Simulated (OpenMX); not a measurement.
**NbRh in OpenMX: convergence with criterion**

Input of the first run (criterion 1.0e-3); the others differ in this setting and in those tied to it:

NbRh.dat

```
System.CurrrentDirectory             ./
System.Name                          NbRh
DATA.PATH                            ./DFT_DATA13
level.of.stdout                      1
level.of.fileout                     0
Species.Number                       2
<Definition.of.Atomic.Species
  Rh  Rh7.0-s3p2d1           Rh_PBE13
  Nb  Nb7.0-s3p2d1           Nb_PBE13
Definition.of.Atomic.Species>

Atoms.Number                         2
Atoms.SpeciesAndCoordinates.Unit     FRAC
<Atoms.SpeciesAndCoordinates
    1  Rh    0.5037720000    0.4990940000    0.4997920000   7.500  7.500
    2  Nb   -0.0009800000    0.0088860000   -0.0006570000   6.500  6.500
Atoms.SpeciesAndCoordinates>

Atoms.UnitVectors.Unit               Ang
<Atoms.UnitVectors
     2.8420000000    0.0000000000    0.0000000000
     0.0000000000    2.8420000000    0.0000000000
     0.0000000000    0.0000000000    3.8090000000
Atoms.UnitVectors>

scf.XcType                           GGA-PBE
scf.SpinPolarization                 off
scf.ElectronicTemperature            580.226
scf.energycutoff                     400.0
scf.maxIter                          100
scf.EigenvalueSolver                 band
scf.Kgrid                            7 7 5
scf.Mixing.Type                      rmm-diisk
scf.Init.Mixing.Weight               0.05
scf.Min.Mixing.Weight                0.001
scf.Max.Mixing.Weight                0.3
scf.Mixing.History                   25
scf.Mixing.StartPulay                8
scf.criterion                        1.0e-3
scf.stress.tensor                    on
MD.Type                              nomd
```

Potentials or basis: OpenMX 2013 PBE set, Rh7.0-s3p2d1, Nb7.0-s3p2d1, grid cutoff 400 Ry.

Launch:

```sh
$ openmx NbRh.dat -nt 1 > NbRh.std
```

The cell isn't the ideal one: atoms moved at random, drawn with an rms of 0.02 Å.

Hardware: 1 thread of Arm Neoverse V2 (shared host).

| criterion | energy less the tightest run, at zero smearing (meV/atom) | SCF cycles | CPU time (s) | peak memory (GiB) |
| --- | --- | --- | --- | --- |
| 1.0e-3 | -0.21 | 12 | 45 | 0.61 |
| 1.0e-4 | 0.04 | 13 | 46 | 0.61 |
| 1.0e-5 | 0.04 | 13 | 46 | 0.61 |
| 1.0e-6 | 0.00 | 15 | 49 | 0.61 |
| 1.0e-7 | 0.00 | 15 | 50 | 0.61 |
| 1.0e-8 | 0.00 | 18 | 55 | 0.61 |
| 1.0e-9 | 0.00 | 18 | 54 | 0.61 |
| 1.0e-10 | 0.00 | 20 | 58 | 0.61 |

Against the tightest run, the energy stays within 1 meV/atom from 1.0e-3 on. The tightest run that finished is the yardstick and may itself not be fully converged.

Caveat, for the tightest run too: the basis of atomic orbitals isn't converged, which shifts pressures, moduli and gaps.
